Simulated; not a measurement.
A 2-atom cell of LaN started from a crystallographic database was put through the program (plane waves). The cell was relaxed beforehand with r2SCAN.

The cell given to it:
```xyz
2
Lattice="0.0000 2.6528 2.6528 2.6528 0.0000 2.6528 2.6528 2.6528 0.0000" Properties=species:S:1:pos:R:3 pbc="T T T"
La    0.0000    0.0000    0.0000
N     2.6528    2.6528    2.6528
```

Main lines of the log:
```
scf.n_extra_bands = 4 over 8 filled bands (N_el = 16.0): the run solves 12 bands
Functional definition: PBE
Crystal: 2 atoms, lattice volume = 37.335 Å³
Basis set: ecut = 420 eV, 725 PW (Γ)
Bands: 12, of which v1, the nominal top of the filled ones, is band 8 counted from 1 (7 counted from 0)
Symmetry: 48 space group operations
Space group: Fm-3m (ITA 225)
k-points: 29 of 512
preconditioner: auto → Kerker (q_TF=auto, 2.369 Å⁻¹)  [metal: Δε(μ)=0.037 eV  σ=0.020 eV  ℏωp=22.7 eV]
SCF converged after 6 iterations
Free energy (F): -6636.648985 eV
Internal energy: -6636.648720 eV  (E = F + TS)
E sigma→0 (E₀):  -6636.648852 eV
Entropy (-TS):   -0.000265 eV (-0.132 meV/atom)
Fermi energy:    11.628002 eV
--- Per-component energies (eV) ---
  E_band       = 3.897492
  E_kinetic    = 320.709164
  E_local      = -417.603173
  E_nonlocal   = 141.681242
  E_hartree    = 133.136664
  E_xc         = -200.013194
  E_vxc        = -224.638291
  E_paw        = -5543.495993
  E_vpaw       = -82.522627
  E_ewald      = -1071.063520
  E_smearing   = -0.000265
--- Forces (eV/Å), atoms counted from 1 ---
  atom   1  La      0.00000      0.00000      0.00000
  atom   2  N       0.00000      0.00000      0.00000
--- Stress (GPa, compression-positive) ---
        0.274544       0.000000       0.000000
        0.000000       0.274544       0.000000
        0.000000       0.000000       0.274544
  P = ⅓ Tr σ = 0.2745 GPa (2.745 kbar)
--- Band table (eV; the first three rows and the last of 29) ---
  k-point 0: bands = […, -2.6476, -2.6476, -0.2572, 11.1918, 11.1918, 11.1918, 14.4144, 14.4144, 14.4144, 14.6118]
  k-point 1: bands = […, -2.6674, -2.6674, 0.1784, 10.6578, 10.8822, 10.8822, 13.9664, 14.5920, 14.5920, 15.1895]
  k-point 2: bands = […, -2.7145, -2.7145, 0.8873, 9.6666, 10.2707, 10.2707, 14.0011, 14.9136, 14.9136, 15.5263]
  k-point 28: bands = […, -3.6657, -3.6251, 0.4813, 9.8019, 11.2002, 11.2002, 14.1849, 14.1849, 15.3611, 15.3611]
```

Problem. What input produced it? Give the YAML, leaving the band path aside.

Solution.
```yaml
crystal:
  # lattice and atoms as above
kpoints:
  mp_grid: { grid: [8, 8, 8] }
hamiltonian:
  xc: pbe
scf:
  occupations: { method: fermi_dirac, width: 0.02 }
  n_extra_bands: 4
output:
  forces: true
  stress: true
  eigenvalues: true
```
A single point prints forces and stress when the output block asks for them. Not every key shows in the log; this is the file that was used.

With PBE the bands overlap by 0.01 eV (counted from 1, band 8 peaks at X–U (0.10 of the way from X) and band 9 bottoms out at Γ–X (0.90 of the way from Γ)): no gap.

Run as `dft run input.yaml --threads 2 --pin off --max-ram 2211MiB --backend cpu --events-out ev --progress --plain --runs-dir out`. It took 1.9 s on 2 threads of Arm Neoverse N1 (shared host), load about 0.9 per core; peak host memory 0.29 GiB.

Calculated for a static, non-magnetic cell.

The runs are scalar-relativistic, without spin-orbit coupling.
